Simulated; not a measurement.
## Hf2Au: computed DOS

```xyz
3
Lattice="-1.6155 1.6155 5.8029 1.6155 -1.6155 5.8029 1.6155 1.6155 -5.8029" Properties=species:S:1:pos:R:3 pbc="T T T"
Hf    0.0000    0.0000    3.9459
Hf    0.0000    0.0000    7.6598
Au    0.0000    0.0000    0.0000
```

The cell is COD entry 1510176, as deposited and not checked against the literature; nothing was relaxed.

Spin polarisation is left out, and whether a magnetic state lies lower isn't shown here.

Spin–orbit coupling is left out, though it moves levels of the heavy atoms by tenths of an eV or more.

Computed with DFT, PBE, all-electron LAPW, scalar-relativistic.

Sampling and basis: a Γ-centred 14×14×14 k mesh, Fermi–Dirac smearing of 0.05 eV, basis error target 0.5 meV/atom, no spin polarisation.

Question: Which of the resolved shells contributes most within 0.3 eV of the Fermi level?

Answer: Hf 5d, with 62 % of all states there; Hf 6s follows with 9 %.

Question: Where is the centre of the filled Hf 5d states between -14 eV and the top of the filled states?

Answer: -2.15 eV from the Fermi level.

Question: Tabulate the density of states.

Answer: States per eV and cell, averaged over 0.6 eV, from -5.8 to 3.6 eV, with energies (bin centres) from the Fermi level; empty bins are left out. The partial columns, the largest 3 alone, are projections on Löwdin-orthogonalised atomic shells (those that the program's projection atoms carry: the occupied ones and, for some elements, an empty d or f shell; other empty shells have no column), summed over atoms of an element. Weights on diffuse s and p shells depend on that basis and aren't pure angular character.
| E (eV) | total | Hf 5d | Au 5d | Hf 6s |
| --- | --- | --- | --- | --- |
| -5.6 | 5.70 | 0.58 | 4.60 | 0.33 |
| -5.0 | 6.86 | 0.63 | 5.87 | 0.11 |
| -4.4 | 1.84 | 0.20 | 1.43 | 0.13 |
| -3.8 | 1.10 | 0.26 | 0.49 | 0.26 |
| -3.2 | 0.87 | 0.29 | 0.23 | 0.25 |
| -2.6 | 1.92 | 0.92 | 0.43 | 0.35 |
| -2.0 | 1.10 | 0.71 | 0.13 | 0.16 |
| -1.4 | 3.01 | 2.26 | 0.25 | 0.25 |
| -0.8 | 3.51 | 2.95 | 0.15 | 0.11 |
| -0.2 | 1.65 | 1.11 | 0.11 | 0.11 |
| 0.4 | 2.35 | 1.77 | 0.11 | 0.14 |
| 1.0 | 2.64 | 2.21 | 0.10 | 0.09 |
| 1.6 | 3.38 | 3.09 | 0.09 | 0.06 |
| 2.2 | 3.29 | 2.87 | 0.14 | 0.08 |
| 2.8 | 1.77 | 1.44 | 0.08 | 0.09 |
| 3.4 | 1.79 | 1.41 | 0.05 | 0.15 |

The run behind this (3 atoms in its input) took 7.5 min (wall time) on one thread of Arm Neoverse V2, with a peak memory of 2.2 GiB. Command: `dft run input.yaml --threads 1 --pin off --max-ram 4096MiB --backend cpu --events-out ev --progress --plain --runs-dir out`. The host was shared, and the program was a development build.
